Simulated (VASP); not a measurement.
**InAs: single point with PBE**

The system is InAs.

```
CELL_PARAMETERS angstrom
4.31140 0.00000 0.00000
-2.15570 3.73378 0.00000
0.00000 0.00000 7.08879
ATOMIC_POSITIONS crystal
In 0.33333 0.66667 0.00059
In 0.66667 0.33333 0.50059
As 0.33333 0.66667 0.37491
As 0.66667 0.33333 0.87491
```

Measurements of this composition are mostly on another form, of space group No. 216.

- Program: VASP 6.6.1
- Task: single point
- Functional: PBE
- Potentials or basis: VASP PAW PBE potentials, release 64 (In_d, As)
- Cutoff: 520 eV
- k mesh: 7 × 7 × 4
- Occupations: gaussian, width 0.011 eV
- Spin: no spin polarisation

| Property | Result |
| --- | --- |
| Pressure | 2.0 GPa |
| Largest force | 0.010 eV/Å |
| Band gap on the k mesh | none (metal or under the smearing width) |

Forces on the atoms (eV/Å):
```
In   0.000  0.000  0.010
In   0.000  0.000  0.010
As   0.000  0.000 -0.010
As   0.000  0.000 -0.010
```

Levels at points of the mesh, in eV from the Fermi level:
```csv
k point,band 14,band 15,band 16,band 17,band 18,band 19,band 20,band 21,band 22,band 23
"(0.00, 0.00, 0.00)",-1.01,-1.01,-0.35,-0.09,0.00,0.00,0.67,3.74,3.74,4.03
"(0.00, 0.00, 0.50)",-3.72,-0.56,-0.56,-0.56,-0.56,1.21,1.21,4.37,4.37,4.37
```

Run time: 95 s on 1 thread of Intel(R) Xeon(R) Platinum 8175M CPU @ 2.50GHz (Skylake/Cascade Lake) (shared host), peak memory 0.25 GiB.

Caveat: this crystal is a semiconductor, whose small gap the functional closes, so the metal is an error of the method.
